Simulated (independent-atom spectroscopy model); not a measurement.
**Electron backscattering and penetration of Li₂Si₂O₅**

Material: Li₂Si₂O₅, density 2.47 g/cm³ (from a DFT-relaxed cell). Monte Carlo simulation with 6000 electron tracks, free-atom Dirac elastic cross sections and the Joy-Luo stopping power; no straggling, secondaries or channelling.

Input settings:

```yaml
task: "sem"
elements: ["Li", "Si", "O"]
counts: [2, 2, 5]
density: 2.47   # g/cm^3
beam_energy: [5, 7, 30]   # keV
tilt: 30   # deg
```

Beam tilt 30° from the normal.

| beam (keV) | backscatter coefficient | mean exit energy / beam energy | depth holding 99 % of tracks (nm) | median deposition depth (nm) | radius holding 90 % of exits (nm) |
| --- | --- | --- | --- | --- | --- |
| 5 | 0.15 | 0.61 | 310 | 110 | 210 |
| 7 | 0.16 | 0.59 | 550 | 200 | 370 |
| 30 | 0.14 | 0.60 | 6900 | 2600 | 4700 |

Run: 0.79 s of CPU time on 1 thread of Intel(R) Xeon(R) Processor @ 2.60GHz (shared host), peak memory 0.87 GiB.
